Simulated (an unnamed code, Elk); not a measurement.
**ThTe: Kohn–Sham core eigenvalues**

```
Th Te
1.0
     3.82700    0.00000    0.00000
     0.00000    3.82700    0.00000
     0.00000    0.00000    3.82700
Th Te
1 1
Direct
  0.00000 0.00000 0.00000
  0.50000 0.50000 0.50000
```

Atom numbers follow the list: Th1, Te2.

The cell is COD entry 9008792, as deposited and not checked against the literature; nothing was relaxed.

Method: DFT, PBE, all-electron APW+lo, Dirac cores, scalar-relativistic bands in Elk 11.2.3 with local patches.

The runs use a Γ-centred 9×9×9 k mesh, Fermi–Dirac smearing of 0.0816 eV, R·Kmax = 8 on the mean sphere radius, lmax = 10, no spin polarisation; local orbitals for empty d or f shells were added to the species files; the unnamed code's LAPW agrees with Elk's plain run of this crystal in finding no gap (where the two part, Elk's levels and gaps are left out).

Levels are Kohn–Sham eigenvalues in eV below the Fermi level. Cores are solved by the Dirac equation on point nuclei, without Breit or QED terms; the bands are scalar-relativistic. These are initial-state values: measured binding energies are usually larger (except deep s levels of the heaviest atoms), while splittings and shifts carry over better.

Th1 (sphere radius 3.00 bohr, 87.60 e inside): 1s 109812.7, 2s 20335.5, 2p1/2 19589.9, 2p3/2 16154.9, 3s 5091.1, 3p1/2 4753.6, 3p3/2 3966.7, 3d3/2 3429.9, 3d5/2 3268.6, 4s 1275.45, 4p1/2 1124.61, 4p3/2 921.82, 4d3/2 680.91, 4d5/2 643.43, 4f5/2 327.45, 4f7/2 317.89, 5s 276.13, 5p1/2 218.79, 5p3/2 172.36
Te2 (sphere radius 2.60 bohr, 50.11 e inside): 1s 31603.0, 2s 4841.3, 2p1/2 4535.5, 2p3/2 4261.0, 3s 960.18, 3p1/2 834.49, 3p3/2 783.33, 3d3/2 561.72, 3d5/2 551.02, 4s 160.13, 4p1/2 116.95, 4p3/2 107.24

Q: What are the spin–orbit splittings of the core shells of Th1?

A: 2p 3435.0 eV, 3p 786.9 eV, 3d 161.3 eV, 4p 202.8 eV, 4d 37.5 eV, 4f 9.6 eV, 5p 46.4 eV.

Wall time of the runs with 2 atoms in the input: unnamed code, 10 s on one thread (processor not recorded). The times give a sense of scale. Some hosts were shared, so the times are rough. The unnamed code was a development build.
